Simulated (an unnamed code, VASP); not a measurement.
One calculation of TlCl, two programs

INCAR

```
SYSTEM = TlCl
PREC = Accurate
ENCUT = 520
EDIFF = 1E-6
ISMEAR = 0
SIGMA = 0.02
LREAL = .False.
LASPH = .True.
NELM = 60
ALGO = Normal
ISIF = 2
LWAVE = .False.
LCHARG = .True.
GGA = PE
LELF = .True.
LVHAR = .True.
```

KPOINTS

```
Automatic mesh
0
Gamma
  7 7 7
  0 0 0
```

The input POSCAR:

```
TlCl
1.0
    3.8340000000      0.0000000000      0.0000000000
    0.0000000000      3.8340000000      0.0000000000
    0.0000000000      0.0000000000      3.8340000000
Tl Cl
1 1
Direct
    0.0000000000      0.0000000000      0.0000000000
    0.5000000000      0.5000000000      0.5000000000
```

The input input.yaml:

```yaml
crystal:
  lattice:
    - [3.834, 0.0, 0.0]
    - [0.0, 3.834, 0.0]
    - [0.0, 0.0, 3.834]
  atoms:
    - { symbol: Tl, position: [0.0, 0.0, 0.0] }
    - { symbol: Cl, position: [0.5, 0.5, 0.5] }
hamiltonian:
  xc: pbe
  pseudopotentials: { kind: paw }
kpoints:
  mp_grid: { grid: [7, 7, 7] }
scf:
  occupations: { method: gaussian, width: 0.02 }
output:
  forces: true
  stress: true
  eigenvalues: true
```

Alike in both runs: task single point; functional PBE; k mesh 7 × 7 × 7; occupations gaussian, width 0.02 eV; no spin polarisation.

|  | VASP | unnamed code |
| --- | --- | --- |
| version | VASP 6.6.1 | unnamed code |
| potentials or method | VASP PAW PBE potentials, release 64 (Tl_d, Cl) | unnamed-code PAW |
| plane-wave cutoff (eV) | 520 | 420 |
| valence electrons in the cell | 20 | 20 |

```csv
,VASP,unnamed code,unnamed code less VASP
gap on the k mesh at the Fermi level (eV),2.54,2.54,-0.006
least direct gap on the mesh (eV),2.54,2.54,-0.006
pressure (GPa),1.2,1.3,+0.07
```

The functional is the same, so the differences come from potentials, cutoffs and numerics.

Caveats: spin-orbit coupling is left out, which as a rule narrows the gap of such compounds by several tenths of an eV; an odd mesh through Γ misses points on the zone boundary, where band edges often lie (VASP); odd divisions of the mesh miss points on the zone boundary, where band edges often lie, so the gap on the mesh can be too wide (unnamed code). PBE gaps usually lie below the measured ones, often by a third to a half.

Run times:

- unnamed code: 1.6 s of wall time on 2 threads of an Intel Xeon at 2.5 GHz (Skylake/Cascade Lake), started by `dft run input.yaml --threads 2 --pin off --max-ram 5632MiB --backend cpu --events-out ev --progress --plain --runs-dir out`.

Each time is that of a single run on a host shared with other jobs, which can slow it. A time includes anything else that the run computed. The unnamed code was a development build. These times show the scale of the cost.
